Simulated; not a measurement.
Crystal: ZrSeS.

```
Zr Se S
1.0
     3.75002    0.00000    0.00000
    -1.87501    3.24762    0.00000
     0.00000    0.00000    6.23482
Zr Se S
1 1 1
Direct
  0.00000 0.00000 0.01251
  0.66667 0.33333 0.75338
  0.33333 0.66667 0.23411
```

The cell comes from a database or a generator and needn't be the stable form of this composition.

| Property | Result |
| --- | --- |
| Program | unnamed code |
| Task | relaxation of cell and atoms |
| Functional | PBE0 |
| Potentials or basis | built-in PAW |
| Cutoff | 420 eV (not typed: the program's choice for these potentials) |
| k mesh | 6 × 6 × 4 |
| Occupations | fermi-dirac, width 0.05 eV |
| Spin | no spin polarisation |

At the start: volume 25.31 Å³/atom.

How do energy, volume and symmetry change on relaxing?

It ends after 8 steps and the volume is 26.98 Å³/atom (+6.6 %); space group P3m1 (No. 156, to 0.05 Å).

Step by step:
```csv
step,energy change (eV),largest force (eV/Å),volume (Å³)
1,0.0000,0.1584,75.93
2,-0.0046,0.0302,76.12
3,-0.0075,0.0612,77.39
4,-0.0098,0.0178,79.09
5,-0.0102,0.0037,80.18
6,-0.0102,0.0028,80.74
7,-0.0102,0.0010,80.93
8,-0.0111,0.0005,80.93
```

Final structure:
```xyz
3
Lattice="3.7380 0.0000 0.0000 -1.8690 3.2372 0.0000 0.0000 0.0000 6.6882" Properties=species:S:1:pos:R:3 pbc="T T T"
Zr    0.0000    0.0000    0.0775
Se    1.8690    1.0791    5.1557
S     0.0000    2.1581    1.4550
```

Caveat: the plane-wave basis is chosen anew once the cell has moved, so the energies of steps on either side of that aren't comparable; this functional lacks dispersion, which binds the layers, so the pressure and a relaxed spacing across them are unreliable; the PAW data sets come from PBE, with cores solved anew for the run's functional, which leaves a small shift of forces and pressure.

The PBE0 cell relaxation behind this (3 atoms in its input) took 3.3 min of wall time on one NVIDIA H100 GPU, with 2 threads of AMD EPYC 7R13 (Zen 3). The host was shared with other jobs. The program was a development build.
